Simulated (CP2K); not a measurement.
# Sn2Ir under changes of volume

One of the cells (21.217 Å³/atom); the others are scaled copies at fixed shape and fractional positions:

```
Ir Sn
1.0
     4.48164    0.00000    0.00000
     2.24082    3.88122    0.00000
     2.24082    1.29374    3.65925
Ir Sn
1 2
Direct
  0.00000 0.00000 0.00000
  0.75000 0.75000 0.75000
  0.25000 0.25000 0.25000
```

```yaml
Program: CP2K 2026.2
Functional: PBE
Potentials_or_basis: POTENTIAL_UZH Ir GTH-PBE-q17, Sn GTH-PBE-q4; TZVP-MOLOPT-PBE-GTH basis
Density_cutoff: 6123 eV
k_mesh: 7 × 7 × 7
Occupations: fermi-dirac, width 0.05 eV
Spin: no spin polarisation
```

```tsv
volume (Å³/atom)	energy over the lowest point (meV/atom)	pressure (GPa)
19.944	132.83	18.5
20.368	?	?
20.792	55.63	11.0
21.217	31.03	7.8
21.641	14.25	5.1
22.065	4.20	2.7
22.490	0.00	0.6
```

Task: What does the run at 20.368 Å³/atom give?

Result: Energy over the lowest point 89.20 meV/atom; pressure 14.5 GPa.

Worked out: A Birch-Murnaghan fit of order 3 (a polynomial in V^(-2/3)) to the other rows has its minimum at 22.62 Å³/atom, just outside them, with B0 = V·E''(V) = 97 GPa and B' = 6.8. It gives 89.11 meV/atom at 20.368 Å³/atom, against the run's 89.20, and -dE/dV = 14.5 GPa, against 14.5.

Energies are extrapolated to zero smearing.

Caveats: the basis of atomic orbitals isn't converged, which shifts pressures, moduli and gaps.

Time and hardware: 7 timed runs behind this (PBE single point; inputs of 3 atoms) took 49 to 59 s of wall time each (median 52 s), on one thread of Arm Neoverse V1. Launch command: `OMP_NUM_THREADS=1 cp2k.psmp -i sn2ir_eos.inp -o sn2ir_eos.out`. The hosts were shared with other jobs.
